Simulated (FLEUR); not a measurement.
## MnAu under changes of volume

One of the cells (16.827 Å³/atom); the others are scaled copies at fixed shape and fractional positions:

```
Au Mn
1.0
     3.18872    0.00000    0.00000
     0.00000    3.18872    0.00000
     0.00000    0.00000    3.30986
Au Mn
1 1
Direct
  0.00000 0.00000 0.00000
  0.50000 0.50000 0.50000
```

The cell comes from a database or a generator and needn't be the stable form of this composition.

```yaml
Program: FLEUR MaX-R8.1 (later development tree)
Functional: LDA
Potentials_or_basis: all-electron
Basis: FLAPW
Kmax: 4.14 1/bohr
k_mesh: 8 × 8 × 8
Occupations: fermi-dirac, width 0.05 eV
Spin: collinear spin, ferromagnetic start
Starting_moments: "[0.0, 4.001] μB"
```

```csv
volume (Å³/atom),energy over the lowest point (meV/atom),moment (μB per cell)
15.818,0.00,3.89
16.154,18.12,3.93
16.827,66.83,4.03
17.500,127.50,4.13
17.837,?,?
```

**Question.** What does the run at 17.837 Å³/atom give?

**Answer.** Energy over the lowest point 161.65 meV/atom; moment 4.17 μB per cell.

Worked out: A Birch-Murnaghan fit of order 2 (a polynomial in V^(-2/3)) to the other rows has no minimum within the range. It gives 161.93 meV/atom at 17.837 Å³/atom, against the run's 161.65. A straight line through the other rows of the moment, of slope 0.144 μB per Å³/atom, extrapolates to 4.18 μB, against the run's 4.17.

Energies are extrapolated to zero smearing.

Cost: 5 timed runs behind this (LDA equation of state; inputs of 2 atoms) took 2 to 2.6 min of wall time each (median 2.4 min), on one thread of Arm Neoverse V2. Launch command: `inpgen -f crystal.txt -profile fastHighL; fleur_MPI`. The hosts were shared with other jobs.
